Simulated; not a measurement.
# AgAu under changes of volume

One of the cells (17.522 Å³/atom); the others are scaled copies at fixed shape and fractional positions:

```
Au Ag
1.0
     2.93517    0.00000    0.00000
    -1.46758    2.54193    0.00000
     0.00000    0.00000    4.69691
Au Ag
1 1
Direct
  0.66667 0.33333 0.00000
  0.00000 0.00000 0.50000
```

The cell comes from a database or a generator and needn't be the stable form of this composition.

```yaml
Program: an electronic-structure code
Functional: PBE0
Potentials_or_basis: built-in PAW
Cutoff: "420 eV (not typed: the program's choice for these potentials)"
k_mesh: 6 × 6 × 4
Occupations: fermi-dirac, width 0.05 eV
Spin: no spin polarisation
```

```csv
volume (Å³/atom),energy over the lowest point (meV/atom),pressure (GPa)
16.470,?,?
16.821,20.49,7.7
17.171,7.10,4.6
17.522,0.02,1.9
18.223,0.00,-2.2
18.573,6.85,-4.0
```

Problem. What does the run at 16.470 Å³/atom give?

Solution. Energy over the lowest point 41.04 meV/atom; pressure 11.2 GPa.

Worked out: A Birch-Murnaghan fit of order 3 (a polynomial in V^(-2/3)) to the other rows has its minimum at 17.86 Å³/atom with B0 = V·E''(V) = 110 GPa and B' = 4.2 at fixed shape and positions, which overstates the stiffness. It gives 40.05 meV/atom at 16.470 Å³/atom, against the run's 41.04, and -dE/dV = 10.5 GPa, against 11.2.

Energies are extrapolated to zero smearing.

Caveats: all runs use coarse meshes; the PAW data sets come from PBE, with cores solved anew for the run's functional, which leaves a small shift of forces and pressure; the thresholds are loose for stress.

Cost: 6 timed runs behind this (PBE0 single point; inputs of 2 atoms) took 43 to 48 s of wall time each (median 45 s), on 2 threads of Intel Xeon at 2.5 GHz (Skylake/Cascade Lake). Launch command: `dft run input.yaml --threads 2 --pin off --max-ram 5632MiB --backend cpu --events-out ev --progress --plain --runs-dir out`. The hosts were shared, and the program was a development build.
